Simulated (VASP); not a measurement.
Runs of VASP 6.6.1 on GaP. Symmetry: P6_3mc, No. 186, hexagonal system. The conventional cell has a = 3.842 Å, b = 3.842 Å, c = 6.333 Å, α = 90.00°, β = 90.00°, γ = 120.00°. Ga (site symmetry 3m) is surrounded by 4 P at 2.36 to 2.37 Å. Around P (site symmetry 3m) lie 4 Ga at 2.36 to 2.37 Å. Measurements of this composition are mostly on another form, of space group No. 216.

```csv
task,level,cell,cutoff (eV),smearing,gap on the mesh (eV),pressure (GPa),relaxed volume (Å³/atom),largest force (eV/Å)
relaxation of cell and atoms,PBE+rVV10,relaxed,600,fermi-dirac 0.05 eV,1.29,0.0,(b),-
relaxation of cell and atoms,PBEsol+D3(BJ),relaxed,600,fermi-dirac 0.05 eV,1.36,0.0,(d),0.01
relaxation of cell and atoms,PBEsol+D3,relaxed,600,fermi-dirac 0.05 eV,1.34,-0.1,(c),0.01
relaxation of cell and atoms,BLYP+D4,relaxed,600,fermi-dirac 0.05 eV,1.43,0.0,20.18,-
relaxation of cell and atoms,PBE+D4,relaxed,600,fermi-dirac 0.05 eV,1.40,0.0,20.04,-
relaxation of cell and atoms,BLYP+D3,relaxed,600,fermi-dirac 0.05 eV,1.33,0.1,21.13,-
single point,PBE,as given,520,gaussian 0.028 eV,1.37,2.4,-,-
relaxation of cell and atoms,PBE+TS,relaxed,600,fermi-dirac 0.05 eV,1.37,0.0,20.63,0.01
relaxation of cell and atoms,BLYP+D3(BJ),relaxed,600,fermi-dirac 0.05 eV,1.41,0.0,20.29,-
relaxation of cell and atoms,PBE+D3,relaxed,600,fermi-dirac 0.05 eV,1.34,0.0,(a),-
relaxation of cell and atoms,PBE+MBD,relaxed,600,fermi-dirac 0.05 eV,1.37,0.0,-,0.01
```

Alike in all rows: potentials or basis VASP PAW PBE potentials, release 64 (Ga_d, P); no spin polarisation; k mesh 8 × 8 × 4.

Task: Fill in the values left out.

Result: (a) 20.47; (b) 20.61; (c) 19.79; (d) 19.56.

Caveats: the PAW data sets were made with another functional, which shifts forces and pressure a little (some runs); the relaxation stopped at its first step, so nothing moved (some runs).

A k mesh can miss the band edges, and the runs leave out spin-orbit coupling on Ga.

Timing: 11 timed runs behind this (inputs of 4 atoms) needed 34 s to 5.1 min of wall time each (median 2.8 min), on one MPI rank of Intel Xeon 6975P-C (Granite Rapids) or Intel Xeon Platinum 8488C (Sapphire Rapids). Of these: PBE single point, 34 s; PBE+D3 cell relaxation, 93 s; BLYP+D3 cell relaxation, 2.8 min; PBE+D4 cell relaxation, 2.8 min; PBEsol+D3 cell relaxation, 3.2 min; BLYP+D3(BJ) cell relaxation, 3.2 min. Launch command: `mpirun -np 1 vasp_std > vasp.out`. Each time covers all that its run computed. The hosts were shared with other jobs, which can slow a run.
